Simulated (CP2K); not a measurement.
The system is CaO2.

```
Ca O
1.0
     4.08084    0.00000    0.00000
     1.44413    3.81677    0.00000
    -2.76249   -1.90839    2.31948
Ca O
1 2
Direct
  0.50000 0.50000 0.00000
  0.11205 0.11205 0.00000
  0.88795 0.88795 0.00000
```

The cell comes from a database or a generator and needn't be the stable form of this composition.

Base run:

```yaml
Program: CP2K 2026.2
Functional: r2SCAN
Potentials_or_basis: POTENTIAL_UZH Ca GTH-PBE-q10, O GTH-PBE-q6; TZVP-MOLOPT-PBE-GTH basis
Density_cutoff: 11565 eV
k_mesh: 11 × 11 × 11
Occupations: fermi-dirac, width 0.05 eV
Spin: no spin polarisation
```

Its results: band gap on the k mesh 3.45 eV, indirect (least direct gap 3.59 eV); pressure 1.0 GPa; largest force 0.318 eV/Å.

Task: The run is repeated on the same cell with these changes: functional from r2SCAN to WC. What comes out?

Result: Band gap on the k mesh 2.82 eV, indirect (least direct gap 2.98 eV); pressure -0.4 GPa; largest force 0.186 eV/Å.

r2SCAN gives the wider gap, since meta-GGAs in the generalised Kohn-Sham scheme recover part of the derivative discontinuity.

Caveats: the potentials were made for another functional, which shifts forces and pressure; the basis of atomic orbitals isn't converged, which shifts pressures, moduli and gaps; an odd mesh through Γ misses points on the zone boundary, where band edges often lie (some runs).

Wall-clock times with 3 atoms in the input: WC single point, 61 s; r2SCAN band structure, 1.8 min. They ran on one thread of Arm Neoverse V2. Launch command of the longer: `OMP_NUM_THREADS=1 cp2k.psmp -i cao2_bands.inp -o cao2_bands.out`. Each time covers all that its run computed. The hosts were shared with other jobs, which can slow a run.
